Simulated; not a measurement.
# What moves the pressure of Ru?

```yaml
crystal:
  lattice:
    - [2.70580, 0.00000, 0.00000]
    - [-1.35290, 2.34329, 0.00000]
    - [0.00000, 0.00000, 4.28190]
  atoms:
    - { symbol: Ru, position: [0.33333, 0.66667, 0.25000] }
    - { symbol: Ru, position: [0.66667, 0.33333, 0.75000] }
```

Atom numbers follow the list: Ru1, Ru2.

Conventional cell: a = 2.706 Å, b = 2.706 Å, c = 4.282 Å, α = 90.00°, β = 90.00°, γ = 120.00°. Ru (atom 1) is surrounded by 12 Ru at 2.65 to 2.71 Å.

The cell is COD entry 9017842, as deposited and not checked against the literature; nothing was relaxed.

Theory: DFT, PBE, all-electron LAPW, scalar-relativistic.

The runs use a Γ-centred 14×14×8 k mesh, Fermi–Dirac smearing of 0.03 eV, basis error target 1 meV/atom, no spin polarisation.

In this reference run the pressure is 4.5 GPa (positive in compression). Each change below is made alone, on the same k mesh, with fractional coordinates held unless an atom is moved; x, y and z are the Cartesian axes.

(1) Order the changes by the shift of the pressure, most negative first.
A. functional lda
B. atom 2 (Ru) moved by (0.0000, 0.0000, 0.2000) Å
C. no relativity
D. volume scaled by 0.98
E. xy engineering shear strain of -1.5 %
F. functional r2scan

Answers

(1) A (-16.7 GPa), F (-6.4 GPa), E (+0.1 GPa), D (+7.1 GPa), B (+7.5 GPa), C (+8.5 GPa).

Cost: 7 timed runs behind this (inputs of 2 atoms) took 19 to 91 s of wall time each (median 41 s), on one thread (processor not recorded). The program was a development build.
